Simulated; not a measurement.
Crystal: NbW.

```xyz
2
Lattice="1.6174 -2.2736 0.0000 1.6174 2.2736 0.0000 0.0000 0.0000 4.5985" Properties=species:S:1:pos:R:3 pbc="T T T"
W     1.6174    0.0000    2.2992
Nb    0.0000    0.0000    0.0000
```

The cell comes from a database or a generator and needn't be the stable form of this composition.

Base run:

* Program: an electronic-structure code
* Functional: PBEsol
* Potentials or basis: all-electron LAPW, scalar-relativistic
* Cutoff: 273 eV
* Density cutoff: 1091 eV
* Basis error allowed: 0.001 eV/atom
* k mesh: 10 × 10 × 6
* Occupations: fermi-dirac, width 0.05 eV
* Spin: no spin polarisation

Its results: pressure -6.7 GPa.

**Question.** After a change of settings the same cell gave: pressure -11.4 GPa. Which change was it?
A. potentials or basis from all-electron LAPW, scalar-relativistic to all-electron LAPW, non-relativistic
B. potentials or basis from all-electron LAPW, scalar-relativistic to all-electron LAPW, inner shells corrected to Dirac's equation
C. functional from PBEsol to r2SCAN
D. functional from PBEsol to LDA

**Answer.** D.

LDA binds more tightly than PBEsol, so the same cell stands under less pressure.

Not every run made on this cell is shown here.

Wall-clock times with 2 atoms in the input: r2SCAN band structure, 21 s; PBEsol single point, 62 s; PBEsol band structure (4 runs), 74 s to 2.1 min each; LDA band structure, 2 min. They ran on one thread of various AMD EPYC, Arm Neoverse and Intel Xeon processors. This isn't a like-for-like benchmark. The hosts were shared with other jobs. The program was a development build.
